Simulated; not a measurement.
ThS

```
CELL_PARAMETERS angstrom
0.00000 2.84100 2.84100
2.84100 0.00000 2.84100
2.84100 2.84100 0.00000
ATOMIC_POSITIONS crystal
Th 0.00000 0.00000 0.00000
S 0.50000 0.50000 0.50000
```

Atoms are numbered in the order listed.

Conventional cell: a = 5.682 Å, b = 5.682 Å, c = 5.682 Å, α = 90.00°, β = 90.00°, γ = 90.00°. Th (atom 1) is surrounded by 6 S at 2.84 Å. S (atom 2) has 6 Th at 2.84 Å as nearest neighbours.

The cell is COD entry 9008744, as deposited and not checked against the literature; nothing was relaxed.

No spin–orbit coupling, which matters for the heavy atoms here.

Levels of theory: DFT, PBE, all-electron LAPW, scalar-relativistic; DFT, PBE, PAW with the program's default frozen-core files, scalar-relativistic.

For LAPW: a Γ-centred 7×7×7 k mesh, Fermi–Dirac smearing of 0.03 eV, basis error target 1 meV/atom, no spin polarisation. PAW takes a cutoff of 420 eV at this cell. The runs share mesh, smearing and spin set-up. Values come from LAPW unless marked.

```
Pressure at this cell                                                                                                  : 2.11 GPa
Band gap                                                                                                               : none: bands cross the Fermi level, a metal
Density of states at the Fermi level (0.2 eV bin)                                                                      : 0.81 states/eV per cell
Löwdin charges (with 0.10 e of the cell spilling out of the atomic basis, so their sizes and signs hang on that basis) : Th1 0.03, S2 0.07 e
Bader charges (from the PAW run)                                                                                       : Th1 +1.64, S2 -1.64 e
Volume per atom                                                                                                        : 154.7 bohr³
```

Cost: of two timed runs behind this (inputs of 2 atoms), the shorter took 6 s of wall time and the longer 8.9 s, on one thread (processor not recorded). The program was a development build.
